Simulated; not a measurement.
MnI₂ (P-3m1)

Level of theory: PBE+U, U_eff = 4.0 eV (Dudarev form) on Mn d, fully localised double counting, collinear spin, scalar-relativistic, 420 eV, PAW set soft_2, 5×5×2 mesh, Gaussian smearing of 0.05 eV; plane-wave PAW code unnamed.

```yaml
crystal:
  lattice:
    - [4.16000, 0.00000, 0.00000]
    - [-2.08000, 3.60267, 0.00000]
    - [0.00000, 0.00000, 13.64000]
  atoms:
    - { symbol: Mn, position: [0.00000, 0.00000, 0.00000] }
    - { symbol: I, position: [0.33333, 0.66667, 0.12500] }
    - { symbol: I, position: [0.66667, 0.33333, 0.37500] }
    - { symbol: Mn, position: [0.00000, 0.00000, 0.50000] }
    - { symbol: I, position: [0.33333, 0.66667, 0.62500] }
    - { symbol: I, position: [0.66667, 0.33333, 0.87500] }
```

The structure is that of a cell as deposited in COD, unrelaxed. The cell shown is twice the primitive one, so that more magnetic patterns fit.

Cell and atoms stay fixed. Atoms count from 1 in the text and from 0 in parts of the program's output.

Two runs on this cell converged from different starts. The ends of their outputs, energies left out (λ are the eigenvalues of a shell's occupation matrix):

Run A:

```
Magnetization: 0.0000 μB (49.0000 up, 49.0000 down)
Absolute magnetization: 9.9749 μB (∫|ρ↑−ρ↓|, with the PAW one-centre terms)
Per-site moments (μB) at R_I (Å): [(4.65179, 1.21499), (0.04078, 1.21499), (-0.04078, 1.21499), (-4.65179, 1.21499), (-0.04078, 1.21499), (0.04078, 1.21499)]
--- Magnetisation constraints (ε_frz = 1.0e-4 eV) ---
  site  kind      target   achieved (μB)  |Δ|max (μB)  g (eV/μB)  λ_eff  esc  ok  flags
  0     per_site  +4.6500  +4.6518        1.79e-3      +0.00e0    0.000  0    —   released
  3     per_site  -4.6500  -4.6518        1.79e-3       0.00e0    0.000  0    —   released
Fermi energy:    7.573043 eV
--- Forces (eV/Å), atoms counted from 1 ---
  atom   1  Mn     0.00000000     0.00000000     0.00000000
  atom   2  I      0.00000000     0.00000000    -0.16958012
  atom   3  I      0.00000000     0.00000000     0.16958019
  atom   4  Mn     0.00000000     0.00000000     0.00000000
  atom   5  I      0.00000000     0.00000000    -0.16958019
  atom   6  I      0.00000000     0.00000000     0.16958012
--- Stress (GPa, compression-positive) ---
        1.010142       0.000000       0.000000
        0.000000       1.010142       0.000000
        0.000000       0.000000       0.702374
  P = ⅓ Tr σ = 0.9076 GPa (9.076 kbar)
--- Löwdin populations: 6 sites ---
  site symbol       q [e]    m [muB]
     0     Mn     13.8951     4.8007
     1      I     17.4520     0.0799
     2      I     17.4520    -0.0799
     3     Mn     13.8951    -4.8007
     4      I     17.4520    -0.0799
     5      I     17.4520     0.0799
--- Occupation matrices: 2 shells (run DFT+U table (all-electron-ortho-atomic); ε = 3.94e-3) ---
  Mn0 d_3D up     Tr n = 4.9923  λ = 0.998 0.998 0.999 0.999 0.999
  Mn0 d_3D dn     Tr n = 0.2557  λ = 0.017 0.017 0.017 0.103 0.103
  Mn3 d_3D up     Tr n = 0.2557  λ = 0.017 0.017 0.017 0.103 0.103
  Mn3 d_3D dn     Tr n = 4.9923  λ = 0.998 0.998 0.999 0.999 0.999
```

Run B:

```
Magnetization: 4.0000 μB (51.0000 up, 47.0000 down)
Absolute magnetization: 7.3930 μB (∫|ρ↑−ρ↓|, with the PAW one-centre terms)
Per-site moments (μB) at R_I (Å): [(4.65310, 1.21499), (0.04229, 1.21499), (0.05872, 1.21499), (-1.07388, 1.21499), (0.05872, 1.21499), (0.04229, 1.21499)]
--- Magnetisation constraints (ε_frz = 1.0e-4 eV) ---
  site  kind      target   achieved (μB)  |Δ|max (μB)  g (eV/μB)  λ_eff  esc  ok  flags
  0     per_site  +4.6500  +4.6531        3.10e-3      +0.00e0    0.000  0    —   released
  3     per_site  -1.8600  -1.0739        7.86e-1      +0.00e0    0.000  0    —   released
Fermi energy:    7.054922 eV
--- Forces (eV/Å), atoms counted from 1 ---
  atom   1  Mn     0.00000000     0.00000000     0.00000000
  atom   2  I      0.00000000     0.00000000    -0.16466030
  atom   3  I      0.00000000     0.00000000     0.61881303
  atom   4  Mn     0.00000000     0.00000000     0.00000000
  atom   5  I      0.00000000     0.00000000    -0.61881303
  atom   6  I      0.00000000     0.00000000     0.16466030
--- Stress (GPa, compression-positive) ---
       -0.213189       0.000000       0.000000
        0.000000      -0.213189       0.000000
        0.000000       0.000000      -0.528464
  P = ⅓ Tr σ = -0.3183 GPa (-3.183 kbar)
--- Löwdin populations: 6 sites ---
  site symbol       q [e]    m [muB]
     0     Mn     13.8947     4.8021
     1      I     17.4511     0.0806
     2      I     17.3691     0.0879
     3     Mn     14.0820    -1.1641
     4      I     17.3691     0.0879
     5      I     17.4511     0.0806
--- Occupation matrices: 2 shells (run DFT+U table (all-electron-ortho-atomic); ε = 7.94e-3) ---
  Mn0 d_3D up     Tr n = 4.9923  λ = 0.998 0.998 0.999 0.999 0.999
  Mn0 d_3D dn     Tr n = 0.2550  λ = 0.017 0.017 0.017 0.102 0.102
  Mn3 d_3D up     Tr n = 2.1632  λ = 0.020 0.076 0.076 0.995 0.995
  Mn3 d_3D dn     Tr n = 3.2931  λ = 0.152 0.152 0.996 0.996 0.997
```

Question: Which run lies higher in energy, by how much, and why?

Answer: Run B, by 417.9 meV/atom. Run B has a gap of 1.99 eV and a whole-number cell moment of 4 μB, as a collinear insulator must have; run A has 5 d electrons in filled orbitals, 5 of them unpaired, the high-spin filling, a gap of 2.86 eV. On Mn4, N↑ − N↓ is 1.13 in size in run B against 4.74 in run A: with fewer parallel spins, run B lacks part of the exchange energy behind Hund's first rule. With J = 0 the Hubbard energy is (U/2) Σ λ(1 − λ), a penalty on fractional natural occupations. The sums Σ λ(1 − λ) over the cell's shells are 0.48 for run A and 0.68 for run B, which at U/2 = 2.00 eV give 0.97 and 1.36 eV per cell. Of the difference of 2.51 eV per cell, the Hubbard term gives 0.39 eV and all other terms 2.12 eV, so the Hubbard term itself makes little of it, though U shapes both states. The other terms are taken on each state's own density, so they aren't the result of a run without U.

In the lower state the fixed cell carries forces up to 0.17 eV/Å; relaxing would change energies and could change the order of close states.

Run B started from: ferrimagnetic site moments held at Mn1 4.65; Mn4 -1.86 μB at first, then free, moments Mn1 4.65; Mn4 -1.86 μB. Run A started from: antiferromagnetic site moments held at Mn1 4.65; Mn4 -4.65 μB at first, then free, moments Mn1 4.65; Mn4 -4.65 μB, occupations held for 8 iterations. At this level the cell was started in 17 ways, of which 2 didn't converge. Run A holds the lowest state found for this cell, which doesn't make it the ground state. Spin–orbit coupling is left out. U wasn't fitted or computed for this material, so the results show what this U gives and needn't match the real solid. Gaps are Kohn–Sham gaps over the k-mesh alone and may be smaller between its points.

Timing: 15 timed runs behind this (inputs of 6 atoms) took 4.4 to 16 s of wall time each (median 9.3 s), on 4 threads of Arm Neoverse V1. Launch command: `dft run input.yaml --threads 4 --pin off --max-ram 6144MiB --backend cpu --events-out ev --progress --plain --runs-dir out`. The hosts were shared, and the program was a development build.
